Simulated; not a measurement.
# C (P-1): further runs

The runs below take C through single point, with HSE06 form with a typed share of exact exchange.

All numbers are computed with an electronic-structure code; they aren't measurements. Logs are shortened: lines on timing, memory, paths and dates and some standing lists are left out, and cuts for length are marked.

**1. The cell of the first run**

The typed cell holds 2 atoms: a = 2.522 Å, b = 2.522 Å, c = 2.522 Å, α = 60.00°, β = 60.00°, γ = 60.00°.

This isn't the form of C at room conditions, which is graphite.

**2. Single point, HSE06 form with a typed share of exact exchange (all atoms moved at random, sigma 0.25 Å a component)**

Contents of input:

```
crystal:
  lattice:
    - [0.0, 1.7834, 1.7834]
    - [1.7834, 0.0, 1.7834]
    - [1.7834, 1.7834, 0.0]
  atoms:
    - { symbol: C, position: [0.49248239, 0.38838295, 0.46666113] }
    - { symbol: C, position: [0.75751761, 0.86161705, 0.78333887] }
hamiltonian:
  xc: { exchange: pbe, correlation: pbe, exx: { coeff: 0.25, omega: 0.2 } }
  pseudopotentials: { kind: paw }
kpoints:
  mp_grid: { grid: [7, 7, 7] }
scf:
  occupations: { method: fermi_dirac, width: 0.05 }
output:
  forces: true
  stress: true
  eigenvalues: true
  write_density: true
  write_potential: true
  elf: true
  volumetric_format: npy
```

Potentials or basis: built-in PAW.

Output:

```text
Warning: output.stress: scf.convergence.dr2_threshold = 1e-7 eV (the SCF's general default) is looser than the 2e-10 eV advised for a printed stress (1e-10 eV for each atom of the cell: 2). What an SCF threshold leaves in a stress goes as its square root, and in the free energy as the threshold itself, and one threshold admits the most on a small cell: of the crystals measured, under no hybrid functional and no lock of the moments, on runs that ended without the residual-converged pass, on stresses that held no estimate of that error, the worst erred by over 100 MPa in a component at 1e-7 eV an atom and by under 5 at 1e-10. Set scf.convergence.dr2_threshold to 2e-10 eV or tighter. The threshold is an SCF's pass mark: one that does not reach it within its budget of iterations ends unconverged, or closes short of it on a stop that the run arms, and scf.convergence.dr2_threshold's page says what that costs each kind of run
Warning: output.stress: scf.exx.energy_threshold = 1e-6 eV is looser than the 2e-8 eV advised for a stress under a hybrid functional (1e-8 eV for each atom of the cell: 2). Every SCF of the exchange loop can meet its threshold on dr2 while the loop round them stops early: no threshold on dr2 bounds what that leaves in the stress. Set scf.exx.energy_threshold to 2e-8 eV or tighter. The threshold is the loop's pass mark: a loop that does not reach it within its budget of cycles ends unconverged, and scf.exx.energy_threshold's page has the law
GPUs: using 1 of 1 available (devices: 1).
Engine: dft, x86_64-unknown-linux-gnu
Pseudopotentials: kind: paw
Pseudopotential: C, paw, valence charge 4, recommended cutoff 420 eV (normal), C.paw
Functional definition: unnamed
  parameter a_1 = 0.25
  parameter omega_1 = 0.2/angstrom
  exchange = pbe_x + (-a_1)*pbe_x_sr(omega_1) + a_1*exact_x_sr(omega_1)
  correlation = pbe_c
device memory: the entry about to start is reckoned to put 0.6 GiB on a device that reports 41.6 GiB free (of which the cap on the GPU budget leaves the run 18.0 GiB)
GPU FFT provider: cuFFT
GPU libraries: cuBLAS 13.8.2, cuFFT 12.4.0, cuSOLVER 12.3.4
Crystal: 2 atoms, lattice volume = 11.344 Å³
Basis set: ecut = 420 eV, 229 PW (Γ), exchange–correlation on 36×36×36 points (8 copies of the dense FFT grid, shifted against one another)
Bands: 8, of which v1, the nominal top of the filled ones, is band 4 counted from 1 (3 counted from 0)
Symmetry: 2 space group operations
Space group: P-1 (ITA 2), of the structure as read, at distance tolerance 2.2e-5 Å
k-points: 172 of 343
Non-local potential: C, projectors of the file, l = 0: 2, l = 1: 2, l = 2: 1
PAW form: soft (Blöchl's): semilocal exchange-correlation on the pseudo side does not see the compensation charge
PAW frozen core: C, regenerated for the run's functional, and the local potential with it (the file was generated under x = pbe(κ = 0.804, μ = 0.2195149727645171), c = pbe(β = 0.06672455060314922))
PAW one-centre angular grid: C, 110 points (default); XC on 64 Gauss nodes
Initial density: superposition of atomic densities (neutral atoms: chi_scale 0, normalization atom), corrected by the library's trained network
Initial wavefunctions: pseudopotential atomic-orbital guess
GPU buffer pool allocated for 5832 grid points (all kernels)
GPU transforms: local potential and band sums: pruned to the plane-wave sphere, on 18×18×18
Functional: x = pbe(κ = 0.804, μ = 0.2195149727645171), c = pbe(β = 0.06672455060314922), warm-up for x = pbe(κ = 0.804, μ = 0.2195149727645171) + 0.25 (exact − pbe) at short range (hse, ω = 0.2 Å⁻¹), c = pbe(β = 0.06672455060314922)
SCF iter   1: F=—  HF=-497.717201 eV  |F-HF|=—  |Δ(HF+E_count)|=         —  Δρ=2.22e-2  dr2=2.77e-2  ethr=1.77e-3  ⟨swp⟩=6.4  Hψ=6209  notcnv=0
preconditioner: auto → none  [metal: Δε(μ)=0.020 eV  Ē_g=19.470 eV  σ=0.050 eV  W_gap=0.10  n_scr=0 (ndim 8)  ℏωp=31.2 eV  f_vac=0.000  D(μ)=0.27/eV (n_scr^D=0)]
SCF iter   2: F=—  HF=-497.710917 eV  |F-HF|=—  |Δ(HF+E_count)|=   6.28e-3  Δρ=9.38e-3  dr2=3.64e-3  ethr=3.46e-4  ⟨swp⟩=2.3  Hψ=2807  notcnv=0  defer=15
iter 3 solved again at ethr=8.26e-7 eV; its pass at ethr=4.55e-5 eV (dr2=6.61e-5 eV) is discarded
SCF iter   3: F=—  HF=-497.711017 eV  |F-HF|=—  |Δ(HF+E_count)|=   1.00e-4  Δρ=1.49e-3  dr2=6.68e-5  ethr=8.26e-7  ⟨swp⟩=2.4  Hψ=4699  notcnv=0  defer=1
SCF iter   4: F=—  HF=-497.711050 eV  |F-HF|=—  |Δ(HF+E_count)|=   3.27e-5  Δρ=9.51e-5  dr2=4.98e-7  ethr=8.26e-7  ⟨swp⟩=2.1  Hψ=2120  notcnv=0  defer=1
SCF iter   5: F=—  HF=-497.711050 eV  |F-HF|=—  |Δ(HF+E_count)|=   1.15e-8  Δρ=2.06e-5  dr2=1.95e-8  ethr=6.23e-9  ⟨swp⟩=3.0  Hψ=2427  notcnv=0  defer=1
SCF iter   6: F=-497.711050 eV  HF=-497.711050 eV  |F-HF|=3.63e-11  |Δ(HF+E_count)|=   1.55e-8  Δρ=2.30e-6  dr2=3.16e-10  ethr=2.44e-10  ⟨swp⟩=3.0  Hψ=2541  notcnv=0  defer=1
SCF 1 converged in 6 iterations: F = -497.711050 eV  dr2 = 3.16e-10
device memory: the entry about to start is reckoned to put 1.2 GiB on a device that reports 41.9 GiB free (of which the cap on the GPU budget leaves the run 18.0 GiB)
GPU FFT provider: cuFFT
GPU libraries: cuBLAS 13.8.2, cuFFT 12.4.0, cuSOLVER 12.3.4
Initial density: handed on by an earlier stage of this run
Initial wavefunctions: those handed on with the density
GPU buffer pool allocated for 5832 grid points (all kernels)
GPU transforms: local potential and band sums: pruned to the plane-wave sphere, on 18×18×18
Functional: x = pbe(κ = 0.804, μ = 0.2195149727645171) + 0.25 (exact − pbe) at short range (hse, ω = 0.2 Å⁻¹), c = pbe(β = 0.06672455060314922)
Exchange kernel: α = 0.2500, screened, ω = 0.2000 Å⁻¹, Wigner–Seitz truncation, v(0) = 1117.0789 eV·Å³, q-mesh 7×7×7, nearest image of the exchange supercell L = 17.65 Å, pair-density grid 12×12×12, without the augmentation charges, whose exchange is taken in its separable form by FFT convolution over the k-point mesh (sized by the pseudopotential files, 15×15×15 at the most), smooth part of the exact exchange by density-matrix convolution in up to 689.9 MiB of GPU memory as planned if the GPU has room (build and FFT work areas not counted)
Frozen-core exchange: fock
iter 1 solved again at ethr=6.26e-5 eV; its pass at ethr=1.00e-1 eV (dr2=5.01e-3 eV) is discarded
SCF iter   1: F=—  HF=-497.631377 eV  |F-HF|=—  |Δ(HF+E_count)|=         —  Δρ=1.08e-2  dr2=6.19e-3  ethr=6.26e-5  ⟨swp⟩=4.4  Hψ=6977  notcnv=0
preconditioner: auto → none  [metal: Δε(μ)=0.067 eV  Ē_g=21.951 eV  σ=0.050 eV  W_gap=0.32  n_scr=0 (ndim 8)  ℏωp=31.2 eV  f_vac=0.000  D(μ)=0.19/eV (n_scr^D=0)]
SCF iter   2: F=—  HF=-497.634491 eV  |F-HF|=—  |Δ(HF+E_count)|=   3.11e-3  Δρ=5.10e-3  dr2=1.37e-3  ethr=6.26e-5  ⟨swp⟩=2.2  Hψ=2132  notcnv=0  defer=3
SCF iter   3: F=—  HF=-497.634631 eV  |F-HF|=—  |Δ(HF+E_count)|=   1.41e-4  Δρ=6.40e-4  dr2=2.55e-5  ethr=1.28e-5  ⟨swp⟩=3.4  Hψ=3351  notcnv=0  defer=6
SCF iter   4: F=-497.634643 eV  HF=-497.634643 eV  |F-HF|=1.75e-7  |Δ(HF+E_count)|=   1.19e-5  Δρ=1.28e-4  dr2=9.33e-7  ethr=2.05e-7  ⟨swp⟩=3.1  Hψ=2590  notcnv=0
SCF 2 stopped early in 4 iterations: F = -497.634643 eV  dr2 = 9.33e-7
  Residual-converged pass: ⟨swp⟩=3.6  Hψ=2880  notcnv=0  max |occ|·‖R‖ = 6.7e-6 eV (tolerance 6.7e-6 eV)  dr2=9.39e-7  dr2_onsite=5.88e-9  max |Δocc| = 3.5e-9
hybrid outer 1: dexx = +6.623e-3 eV, tail = 1.02e-5 eV
GPU FFT provider: cuFFT
GPU libraries: cuBLAS 13.8.2, cuFFT 12.4.0, cuSOLVER 12.3.4
GPU buffer pool allocated for 5832 grid points (all kernels)
GPU transforms: local potential and band sums: pruned to the plane-wave sphere, on 18×18×18
Exchange kernel: α = 0.2500, screened, ω = 0.2000 Å⁻¹, Wigner–Seitz truncation, v(0) = 1117.0789 eV·Å³, q-mesh 7×7×7, nearest image of the exchange supercell L = 17.65 Å, pair-density grid 12×12×12, without the augmentation charges, whose exchange is taken in its separable form by FFT convolution over the k-point mesh (sized by the pseudopotential files, 15×15×15 at the most), smooth part of the exact exchange by density-matrix convolution in up to 689.9 MiB of GPU memory as planned if the GPU has room (build and FFT work areas not counted)
Frozen-core exchange: fock
SCF iter   1: F=—  HF=-497.634631 eV  |F-HF|=—  |Δ(HF+E_count)|=         —  Δρ=6.29e-5  dr2=2.19e-7  ethr=6.38e-7  ⟨swp⟩=4.1  Hψ=3490  notcnv=0
preconditioner: auto → none  [insulator: Δε(μ)=0.221 eV  Ē_g=21.964 eV  σ=0.050 eV  W_gap=0.59  n_scr=0 (ndim 8)  ℏωp=31.2 eV  f_vac=0.000  D(μ)=0.09/eV (n_scr^D=0)]
SCF iter   2: F=—  HF=-497.634631 eV  |F-HF|=—  |Δ(HF+E_count)|=   7.51e-8  Δρ=2.81e-5  dr2=3.59e-8  ethr=2.64e-9  ⟨swp⟩=3.4  Hψ=2732  notcnv=0  defer=2
SCF iter   3: F=-497.634631 eV  HF=-497.634631 eV  |F-HF|=8.19e-11  |Δ(HF+E_count)|=   4.23e-9  Δρ=3.69e-6  dr2=6.58e-10  ethr=4.46e-10  ⟨swp⟩=3.6  Hψ=2850  notcnv=0  defer=3
SCF 3 converged in 3 iterations: F = -497.634631 eV  dr2 = 6.58e-10
  Residual-converged pass: ⟨swp⟩=2.9  Hψ=2335  notcnv=0  max |occ|·‖R‖ = 2.4e-6 eV (tolerance 2.4e-6 eV)  dr2=6.63e-10  dr2_onsite=1.55e-11  max |Δocc| = 7.3e-13
hybrid outer 2: dexx = +1.460e-7 eV, tail = 4.20e-9 eV, Δε = 2.89e-3 eV (about 6.34e-5 eV left of the loop's levels), ΔF = 2.64e-3 eV/Å (tail 3.10e-4)
hybrid SCF converged: 2 outer / 7 inner (+6 warm-up), last move |dexx| = 1.46e-7 eV, tail = 4.20e-9 eV
Stability not checked: this state was not tested for a lower state beside it, because the functional holds exact exchange (a hybrid, or Hartree-Fock), whose exchange loop this test does not read (fock_operator; see scf.lower_state_search)
Free energy (F): -497.634631 eV
Frozen-core exchange: fock
Harris-Foulkes:  -497.634631 eV  (|F-HF|=8.19e-11)
Internal energy: -497.633835 eV  (E = F + TS)
E sigma→0 (E₀):  -497.634233 eV
Entropy (-TS):   -0.000796 eV (-0.398 meV/atom)
Fermi energy:    13.740133 eV
--- Per-component energies (eV) ---
  E_band       = 21.328078
  E_kinetic    = 189.231252
  E_local      = -135.625817  (includes V_loc(G=0)·N_el)
  E_nonlocal   = 56.147568
  E_hartree    = 29.329697
  E_xc         = -79.223270
  E_vxc        = -97.341312  (∫ρ·V_xc dr)
  E_exx        = -18.381977  (= α·E_x^exact, valence–valence)
  E_paw        = -199.352393  (= ΣΔE_a)
  E_vpaw       = -12.978877  (= ΣTr[D̂ρ^β])
  E_aug_tail   = 0.000015  (compensation charges beyond the density's cutoff)
  E_ewald      = -339.724454
  E_core_change = -0.034457  (= ΣΔE_core)
  E_smearing   = -0.000796  (= −TS)
  E_closure    = 0.000000  (closes the sum)
  Σ components = -497.634631   (vs F -497.634631, Δ=0.00e0)
--- Forces (eV/Å), atoms counted from 1 ---
  atom   1  C      7.83348596   -11.48078473     6.59555280
  atom   2  C     -7.83348596    11.48078473    -6.59555280
  max |Σ_I F_I| component: 0.00e0 eV/Å
--- Stress (GPa, compression-positive) ---
       57.736582      38.098632      72.113177
       38.098628     122.095020      33.777483
       72.113182      33.777474      63.663102
  P = ⅓ Tr σ = 81.1649 GPa (811.649 kbar)
--- Band table (eV; the first three rows and the last of 172) ---
  k-point 0: bands = ["-11.1081", "6.1225", "12.8811", "14.2977", "17.5268", "22.9240", "24.6276", "29.5172"]
  k-point 1: bands = ["-10.5213", "5.2346", "11.7159", "12.9343", "18.1658", "22.0277", "26.2768", "30.6410"]
  k-point 2: bands = ["-8.8017", "2.4776", "8.7205", "12.6510", "18.8067", "20.6669", "28.5046", "31.4567"]
  k-point 171: bands = ["-5.2818", "-0.9031", "5.5830", "9.5734", "18.8098", "22.3543", "29.5418", "31.0875"]
```

Wall time 21 s (1 × NVIDIA H100 80GB HBM3 with 2 threads of AMD EPYC 7R13 (Zen 3), shared host); peak memory 1.4 GiB.

What came out:

* Free energy: -497.6346 eV
* Pressure: 81.2 GPa
* Largest force: 15.384 eV/Å
* Band gap on the k mesh: none (metal or under the smearing width)

Forces on the atoms (eV/Å):
```
C     7.833 -11.481   6.596
C    -7.833  11.481  -6.596
```

Caveat: the k mesh is coarse (spacing up to 0.44 Å⁻¹), so the values aren't converged, least of all with exact exchange; the pressure on the cell as given is tens of GPa; the pressure holds a Pulay correction of +0.9 GPa for the finite cutoff; the PAW data sets come from PBE, with cores solved anew for the run's functional, which leaves a small shift of forces and pressure; forces of over 1 eV/Å show positions far from the minimum, so gaps and moduli don't describe the material at rest; the thresholds are loose for stress.

**3. Single point, HSE06 form with a typed share of exact exchange (all atoms moved at random, sigma 0.25 Å a component)**

Changes to input since step 2:

```diff
@@ -9,3 +9,3 @@
 hamiltonian:
-  xc: { exchange: pbe, correlation: pbe, exx: { coeff: 0.25, omega: 0.2 } }
+  xc: { exchange: pbe, correlation: pbe, exx: { coeff: 0.3, omega: 0.2 } }
   pseudopotentials: { kind: paw }
```

Potentials or basis: built-in PAW.

It took 28 s on 1 × NVIDIA H100 80GB HBM3 with 2 threads of AMD EPYC 7R13 (Zen 3), shared host; peak memory 1.5 GiB.

The run converged. Its results:

```yaml
Free_energy: -497.6284 eV
Pressure: 79.5 GPa
Largest_force: 15.393 eV/Å
Band_gap_on_the_k_mesh: none (metal or under the smearing width)
```

Forces on the atoms (eV/Å):
```
C     7.885 -11.458   6.594
C    -7.885  11.458  -6.594
```

Stress tensor (GPa, compression positive):
```
 56.56  39.67  72.55
 39.67 119.33  35.35
 72.55  35.35  62.69
```

Levels at points of the mesh, in eV from the Fermi level:
| k point | band 2 | band 3 | band 4 | band 5 | band 6 | band 7 |
| --- | --- | --- | --- | --- | --- | --- |
| (0.00, 0.00, 0.00) | -7.77 | -0.90 | 0.59 | 4.02 | 9.52 | 11.21 |

Caveat: the k mesh is coarse (spacing up to 0.44 Å⁻¹), so the values aren't converged, least of all with exact exchange; the pressure on the cell as given is tens of GPa; the pressure holds a Pulay correction of +0.9 GPa for the finite cutoff; the PAW data sets come from PBE, with cores solved anew for the run's functional, which leaves a small shift of forces and pressure; forces of over 1 eV/Å show positions far from the minimum, so gaps and moduli don't describe the material at rest; the thresholds are loose for stress.
